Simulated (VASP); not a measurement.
Here is a VASP 6.6.1 calculation.

The input INCAR:

```
PREC = Accurate
ENCUT = 600
EDIFF = 1E-6
ISMEAR = 0
SIGMA = 0.03
LREAL = F
LASPH = T
NELM = 80
ALGO = Normal
ISIF = 3
LWAVE = F
LCHARG = F
GGA = CA
IBRION = 2
NSW = 90
EDIFFG = -0.01
LATTICE_CONSTRAINTS = .TRUE. .TRUE. .FALSE.
KPAR = 4
```

The input KPOINTS:

```
regular mesh
0
Gamma
  12 12 1
```

Contents of POSCAR:

```
WS2
1.0
    3.1800000000      0.0000000000      0.0000000000
   -1.5900000000      2.7539607800      0.0000000000
    0.0000000000      0.0000000000     21.1250000000
S W
2 1
Direct
    0.3333333300      0.6666666700      0.4260355000
    0.3333333300      0.6666666700      0.5739645000
    0.6666666700      0.3333333300      0.5000000000
```

Potentials or basis: VASP PAW LDA potentials, release 64 (S, W_sv).

Command:

```console
$ cat potpaw_LDA.64/S/POTCAR potpaw_LDA.64/W_sv/POTCAR > POTCAR
$ mpirun -np 4 vasp_std > vasp.out
```

Question: Predict the band gap on the k mesh.

Answer: 1.99 eV, direct.

Question: What does it give for the relaxed cell?

Answer: a = 3.128 Å, b = 3.128 Å, c = 21.125 Å, α = 90.00°, β = 90.00°, γ = 120.00°.

Forces on the atoms (eV/Å):
```
S    0.000  0.000 -0.004
S    0.000  0.000  0.004
W    0.000  0.000  0.000
```

Caveat: spin-orbit coupling is left out, which moves the levels of the heavy elements. As with any semilocal functional, this LDA gap is likely too small.

Time and hardware: the LDA cell relaxation behind this (3 atoms in its input) took 83 s on 4 MPI ranks of Intel Xeon 6975P-C (Granite Rapids). The host was shared, so the time is rough.
